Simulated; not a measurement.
**Si₂N₂O: Quadrupolar parameters**

The cell is a refined structure from the COD whose atoms were relaxed with PBE, the cell held.

```
Si N O
1.0
     4.43450   -2.74650    0.00000
     4.43450    2.74650    0.00000
     0.00000    0.00000    4.84900
Si N O
4 4 2
Cartesian
  1.5586 0.8396 1.3394
  7.3104 -0.8396 3.7639
  7.3104 0.8396 1.3394
  1.5586 -0.8396 3.7639
  1.8990 0.6888 3.0231
  6.9700 -0.6888 0.5986
  6.9700 0.6888 3.0231
  1.8990 -0.6888 0.5986
  4.4345 -1.5135 1.0508
  4.4345 1.5135 3.4753
```

Atoms are numbered from 1 in the order listed; like atoms form one site, named after its first atom.

Method: Kohn–Sham DFT, PBE, plane waves and PAW, scalar-relativistic, 420 eV cutoff, Γ-centred 7×7×6 k-points, Fermi–Dirac smearing 0.02 eV.

Conventions: |V_zz| ≥ |V_yy| ≥ |V_xx|, η = (V_xx − V_yy)/V_zz, C_Q = eQV_zz/h. ν_Q = 3|C_Q|/[2I(2I − 1)].

N-14: I = 1, Q = 20.44 mb; ¹⁷O: I = 5/2, Q = -25.58 mb. Quadrupole moments are those of Pyykkö's year-2017 table.

Question: Give the quadrupolar parameters of the distinct sites.

Answer: 

| site | atoms (order as listed) | first shell | C_Q (MHz) | η | ν_Q (MHz) |
| --- | --- | --- | --- | --- | --- |
| N | 5, 6, 7, 8 | 3 Si at 1.72–1.73 Å | -2.37 | 0.04 | 3.56 |
| O | 9, 10 | 2 Si at 1.63 Å, angle 145° | -5.46 | 0.10 | 0.819 |

At N V_zz stands upright on the plane through its three neighbours (within 2°). At O V_zz runs parallel to the line that joins its two neighbours (within 1°).

Si has no stable isotope with a ground-state quadrupole moment in the table, so these sites are left out.

Timing: the run behind this (10 atoms in its input) took 29 s (wall time) on 4 threads of Intel Xeon Platinum 8488C (Sapphire Rapids), with a peak memory of 0.61 GiB. Launch command: `dft run input.yaml --threads 4 --pin off --max-ram 8192MiB --backend cpu --events-out ev --progress --plain --runs-dir out`. The host was shared with other jobs. The program was a development build.
